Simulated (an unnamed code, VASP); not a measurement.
## Two plane-wave programs on SnS

```
Sn S
1.0
     0.00000    2.90000    2.90000
     2.90000    0.00000    2.90000
     2.90000    2.90000    0.00000
Sn S
1 1
Direct
  0.50000 0.50000 0.50000
  0.00000 0.00000 0.00000
```

Alike in both runs: task electric field gradients; functional LDA; k mesh 9 × 9 × 9; occupations fermi-dirac, width 0.03 eV; no spin polarisation.

```csv
,VASP,unnamed code
version,VASP 6.6.1,unnamed code
potentials or method,"VASP PAW LDA potentials, release 64 (Sn_d, S)","PAW with the unnamed code's default frozen-core files, scalar-relativistic"
plane-wave cutoff (eV),520,420
valence electrons in the cell,20,20
```

VASP gave:

| Item | Value |
| --- | --- |
| pressure (GPa) | -3.2 |
| Vzz of the field gradient on the site that differs most (V/Å²) | 0.0 |

Question: What did the unnamed code give for the same quantities?

Answer: Pressure (GPa): -3.3; Vzz of the field gradient on the site that differs most (V/Å²): 0.0.

The unnamed code warned: «gradients_without_spin_orbit».

Time and hardware:

- unnamed code: 4.3 s of wall time on 1 thread of an Arm Neoverse V1, started by `dft run input.yaml --threads 1 --pin off --max-ram 2048MiB --backend cpu --events-out ev --progress --plain --runs-dir out`.

Each run was timed once on a host shared with other jobs, which can slow it. A time includes anything else that the run computed. The unnamed code was a development build.
